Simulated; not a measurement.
LaNi2Ge2:

```
La Ge Ni
1.0
    -2.09217    2.09217    4.94078
     2.09217   -2.09217    4.94078
     2.09217    2.09217   -4.94078
La Ge Ni
1 2 2
Cartesian
  0.0000 0.0000 0.0000
  0.0000 0.0000 3.5909
  0.0000 0.0000 6.2907
  0.0000 2.0922 2.4704
  2.0922 0.0000 2.4704
```

The cell is a database's computed one.

Program: an electronic-structure code. Alike in all runs: task single point; level PBE; potentials or basis built-in PAW; cell as given; cutoff (eV) 420; smearing fermi-dirac 0.05 eV. Hardware: 2 threads of Arm Neoverse V2 (shared host).

Question: Order these runs on this cell by their wall time, lowest first.
A. spin non-collinear, random start; k mesh 7 × 7 × 7
B. spin off; k mesh 9 × 9 × 9
C. spin collinear, ferromagnetic start; k mesh 9 × 9 × 9

Answer: B (15 s), C (42 s), A (110 s).

Caveats: the starting moments weren't kept (some runs).
